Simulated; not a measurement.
Runs of the program on CsI. The structure is cubic, space group Pm-3m (No. 221). Conventional cell: a = 4.567 Å, b = 4.567 Å, c = 4.567 Å, α = 90.00°, β = 90.00°, γ = 90.00°. Around Cs (site symmetry m-3m) lie 8 I at 3.95 Å. I (site symmetry m-3m) is surrounded by 8 Cs at 3.95 Å.

```csv
task,level,potentials or basis,spin,fixed moment (μB),cell,k mesh,cutoff (eV),smearing,sphere radius (all atoms),scf lower state search,kpoints mp grid shift,scf convergence dr2 threshold,basis error allowed,other keys,mesh quality,gap on the mesh (eV),pressure (GPa),relaxed volume (Å³/atom)
relaxation of cell and atoms,RPBE+D4,"all-electron LAPW, scalar-relativistic","collinear, program default start, total moment locked",0.0,relaxed,6 × 6 × 6,-,gaussian 0.1 eV,1.918 Å,-,-,-,0.002 eV/atom,hamiltonian.pseudopotentials.lapw.muffin_tin_radii = 1.918,not flagged,-,-,51.51
electric field gradients,revPBE0,all-electron PAW datasets made for the crystal,off,-,volume scaled by 1.25,3 × 3 × 3,340,fermi-dirac 0.025 eV,-,-,-,-,-,-,coarse,5.20,(a),-
relaxation of cell and atoms,r2SCAN,"all-electron LAPW, point nuclei",off,-,relaxed from: cell strained at random,6 × 6 × 6,-,fixed,-,light,"[0.5, 0.5, 0.5]",1e-08,0.001 eV/atom,scf.lower_state_search = light; …,not flagged,5.07,0.0,49.01
relaxation of cell and atoms,B88-PBE,"all-electron LAPW, relativistic spinors","non-collinear, ferromagnetic start, SOC",-,"relaxed from: atoms moved at random, drawn with an rms of 0.1 Å",4 × 4 × 4,-,fermi-dirac 0.05 eV,-,-,-,-,0.001 eV/atom,-,not flagged,3.50,0.0,51.92
```

**Question.** Fill in the values left out.

**Answer.** (a) -0.6.

Caveats: some runs use coarse meshes; spin-orbit coupling is left out, which moves the levels of the heavy elements (some runs); the total moment is fixed, so each spin has its own Fermi level (some runs); an odd mesh through Γ misses points on the zone boundary, where band edges often lie (some runs); the starting moments weren't kept (some runs).

A k mesh can miss the band edges, and rows without SOC leave out spin-orbit coupling on Cs, I.

The runs don't all hold the same shells in valence.

Runs at the PBE level aren't shown here.

Timing: 4 timed runs behind this (inputs of 2 atoms) took 22 s to 9 min of wall time each, on one thread of AMD EPYC 7R43 (Zen 3). Of these: RPBE+D4 cell relaxation, 22 s; r2SCAN cell relaxation, 89 s; B88-PBE cell relaxation with spin-orbit coupling, 9 min. Launch command: `dft run input.yaml --threads 1 --pin off --max-ram 2560MiB --backend cpu --events-out ev --progress --plain --runs-dir out`. This isn't a like-for-like benchmark. The hosts were shared with other jobs. The program was a development build.
